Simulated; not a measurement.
**What is wrong with this input? (Al$_{3}$Cu)**

The input below was meant for crystalline Al$_{3}$Cu, with r2SCAN, plane waves and PAW.

```yaml
crystal:
  lattice:
    - [2.7784054294, 0.0, 0.0]
    - [0.0, 2.7784054294, 0.0]
    - [0.0, 0.0, 7.51340341]
  atoms:
    - { symbol: Al, position: [0.0, 0.0, 0.5] }
    - { symbol: Al, position: [0.5, 0.5, 0.22611551] }
    - { symbol: Al, position: [0.5, 0.5, 0.77388449] }
    - { symbol: Cu, position: [0.0, 0.0, 0.0] }
basis:
  ecutwfc: 500
kpoints:
  mp_grid: { grid: [16, 16, 6] }
hamiltonian:
  xc: r2scan
scf:
  occupations: { method: gaussian, width: 0.1 }
  max_iter: 12
  convergence: { dr2_threshold: "1e-19 eV" }
output:
  forces: true
  stress: true
  eigenvalues: true
```

Command:

```bash
dft run input.yaml --threads 1 --pin off --max-ram 2560MiB --backend cpu --events-out ev --progress --plain --runs-dir out
```

From the log (HF is the Harris–Foulkes energy, dr2 the density residual in eV):

```text
Pseudopotential: Al, paw, valence charge 3, recommended cutoff 500 eV (meta_gga)
Pseudopotential: Cu, paw, valence charge 19, recommended cutoff 500 eV (meta_gga)
Crystal: 4 atoms, lattice volume = 58.000 Å³
Basis set: ecut = 500 eV, 1459 PW (Γ), exchange–correlation on 96×96×240 points (64 copies of the dense FFT grid, shifted against one another)
Bands: 18, of which v1, the nominal top of the filled ones, is band 14 counted from 1 (13 counted from 0)
Symmetry: 16 space group operations
Space group: P4/mmm (ITA 123), of the structure as read, at distance tolerance 3.9e-5 Å
k-points: 180 of 1536
PAW frozen core: Al, regenerated for the run's functional (the file was generated under x = pbe(κ = 0.804, μ = 0.2195), c = pbe(β = 0.0667))
PAW frozen core: Cu, regenerated for the run's functional (the file was generated under x = pbe(κ = 0.804, μ = 0.2195), c = pbe(β = 0.0667))
Initial density: superposition of atomic densities, corrected by the library's trained network
SCF iter   1: HF=-8252.839378 eV  Δρ=2.23e-2  dr2=2.91e-1  dr2_τ=1.61e-2
SCF iter   2: HF=-8252.863195 eV  Δρ=1.84e-2  dr2=1.04e-1  dr2_τ=1.08e-3
SCF iter   3: HF=-8252.833349 eV  Δρ=5.16e-3  dr2=3.30e-2  dr2_τ=4.67e-5
SCF iter   4: HF=-8252.828962 eV  Δρ=1.49e-3  dr2=1.41e-3  dr2_τ=1.07e-5
   ...
SCF iter  10: HF=-8252.829023 eV  Δρ=4.76e-7  dr2=1.25e-10  dr2_τ=5.48e-13
SCF iter  11: HF=-8252.829023 eV  Δρ=1.00e-7  dr2=5.73e-12  dr2_τ=2.39e-14
SCF iter  12: HF=-8252.829023 eV  Δρ=1.76e-8  dr2=1.69e-13  dr2_τ=2.91e-15
Error: did not converge after 12 iterations: dr2 = 1.69e-13 (threshold 1.00e-19), under the density mixer `msr1`, which `scf.mixing.algorithm: auto` chose by the deck's other keys (type `scf.mixing.algorithm: msr1` to keep it); raise `scf.max_iter`, which need not help a stalled SCF …
```

Problem. What is wrong, and how is it cured?

Solution. The fault is an SCF threshold too tight for the iterations allowed. The residual can't fall so far within the iterations allowed. The cure is the default threshold.

Mended input, as a difference:

```diff
 scf:
-  max_iter: 12
-  convergence: { dr2_threshold: "1e-19 eV" }
```

Result of the mended run: a pressure of 0.49 GPa, a largest force of 0.154 eV/Å, no gap.

Time of the mended run: 21 s on 1 thread of Intel(R) Xeon(R) 6975P-C (Granite Rapids), on a shared host, peak memory 0.63 GiB.